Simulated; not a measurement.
# SrFeO3: single point with PBE

SrFeO3:

```
Sr Fe O
1.0
     3.82881    0.00000    0.00000
     0.00000    3.82881    0.00000
     0.00000    0.00000    3.82881
Sr Fe O
1 1 3
Direct
  0.00000 0.00000 0.00000
  0.50000 0.50000 0.50000
  0.50000 0.50000 0.00000
  0.50000 0.00000 0.50000
  0.00000 0.50000 0.50000
```

The cell is a database's computed one.

```
Program             : unnamed code
Task                : single point
Functional          : PBE
Potentials or basis : built-in PAW
Cutoff              : 420 eV (not typed: the program's choice for these potentials)
k mesh              : 7 × 7 × 7
Occupations         : fermi-dirac, width 0.05 eV
Spin                : collinear spin, ferromagnetic start
Starting moments    : [0.0, 4.5, 0.0, 0.0, 0.0] μB
```

```
Pressure               : 1.1 GPa
Band gap on the k mesh : none (metal or under the smearing width)
Net moment             : 3.33 μB per cell
Absolute moment        : 3.43 μB per cell
Site moments           : Sr +0.01; Fe +2.58; O +0.15 μB
```

Levels at points of the mesh, in eV from the Fermi level:
Spin up:
| k point | band 20 | band 21 | band 22 | band 23 | band 24 | band 25 | band 26 | band 27 | band 28 | band 29 |
| --- | --- | --- | --- | --- | --- | --- | --- | --- | --- | --- |
| (0.00, 0.00, 0.00) | -2.06 | -2.06 | -2.06 | -1.28 | -1.28 | -1.28 | 5.05 | 5.05 | 6.11 | 7.75 |
Spin down:
| k point | band 18 | band 19 | band 20 | band 21 | band 22 | band 23 |
| --- | --- | --- | --- | --- | --- | --- |
| (0.00, 0.00, 0.00) | -1.04 | -1.04 | -1.04 | -0.67 | -0.67 | -0.67 |

Wall time 3.3 s on 2 threads of Arm Neoverse V2, with other jobs on the host, peak memory 0.36 GiB.

Caveat: the pressure holds a Pulay correction of +0.7 GPa for the finite cutoff; a cell with one magnetic atom can't hold antiferromagnetic order, which such compounds often take; semilocal functionals often make such compounds metallic where correlation or magnetic order opens a gap, which also shifts bond lengths. With open d or f shells a metallic result of PBE can be an artefact of self-interaction; +U or a hybrid may open a gap.
